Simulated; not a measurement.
Predict the output of the script below (unnamed code through its Python package).

Script `drho_tlse.py`:
```python
import dft as az
import numpy as np

params = {
    'xc': 'pbesol',
    'filling': 'fermi_dirac',
    'cutoff': 460,
    'kmesh': (8, 8, 8),
}

VECTORS = np.array([
    [3.75265, 0.0, 0.0],
    [0.0, 3.75265, 0.0],
    [0.0, 0.0, 3.75265],
])
SITES = [
    ('Tl', (0.5, 0.5, 0.5)),
    ('Se', (0.0, 0.0, 0.0)),
]


def make_crystal(cell):
    crystal = az.Crystal(lattice=az.Lattice.of(cell))
    for symbol, position in SITES:
        crystal = crystal.atom(symbol, position)
    return crystal


def main() -> None:
    def solve(crystal):
        return (
            crystal.calculation()
            .functional(params['xc'])
            .occupations(params['filling'], width=50 * az.meV)
            .basis(params['cutoff'], grid_basis='typed')
            .kpoints(*params['kmesh'])
            .density()
            .run(threads=1)
        )


    whole = solve(make_crystal(VECTORS))
    difference = whole.density().channels[0].density_e_per_ang3.copy()
    binding = whole.report['free_energy_ev']
    for element in ['Tl', 'Se']:
        part = az.Crystal(lattice=az.Lattice.of(VECTORS))
        for symbol, position in SITES:
            if symbol == element:
                part = part.atom(symbol, position)
        alone = solve(part)
        difference -= alone.density().channels[0].density_e_per_ang3
        binding -= alone.report['free_energy_ev']
        print(f'{element} sublattice: {alone.report["n_electrons"]:g} electrons, {alone.report["n_iterations"]} iterations')

    voxel = abs(np.linalg.det(VECTORS)) / difference.size
    print(f'energy of the crystal less its unpolarised sublattices: {binding / len(SITES):.4f} eV/atom')
    print(f'net charge of the difference {difference.sum() * voxel:.5f} e, charge rearranged {0.5 * np.abs(difference).sum() * voxel:.3f} e')
    print(f'extremes {difference.min():.4f} and {difference.max():.4f} e/A^3')
    for (symbol, position) in SITES:
        index = tuple(int(round(p * n)) % n for p, n in zip(position, difference.shape))
        print(f'  change of the pseudo-density at the grid point nearest {symbol}: {difference[index]:+.4f} e/A^3')
    profile = difference.mean(axis=(0, 1))
    print('planar mean along the third vector:', np.round(profile[:: max(len(profile) // 12, 1)], 4))


if __name__ == '__main__':
    main()
```

Output of `python drho_tlse.py`:
```text
Tl sublattice: 13 electrons, 6 iterations
Se sublattice: 16 electrons, 6 iterations
energy of the crystal less its unpolarised sublattices: -1.4169 eV/atom
net charge of the difference 0.00000 e, charge rearranged 0.264 e
extremes -0.0510 and 0.0318 e/A^3
  change of the pseudo-density at the grid point nearest Tl: +0.0238 e/A^3
  change of the pseudo-density at the grid point nearest Se: -0.0510 e/A^3
planar mean along the third vector: [-0.0008  0.0021  0.0063  0.0063  0.0016 -0.0044 -0.0088 -0.01   -0.0069
 -0.0016  0.0044  0.007   0.0044  0.    ]
```

The mesh is modest for a metal, so energies can be off by several to tens of meV an atom and pressures by half a GPa or more; differences at equal mesh fare better. Spin-orbit coupling, which matters for elements this heavy, is left out. Densities and potentials on the grid are those of the valence electrons, and inside the cores they hang on the potentials used. This cell is a computed structure, which may not be the phase found in nature. Charge moved counts every rearrangement, bonding and polarisation too, and is no transfer between atoms; the bare sublattices are artificial references. Values near the nuclei depend on the potentials. Finished in 8.7 s on 1 thread of Arm Neoverse N1 (shared host), peak memory 0.39 GiB.
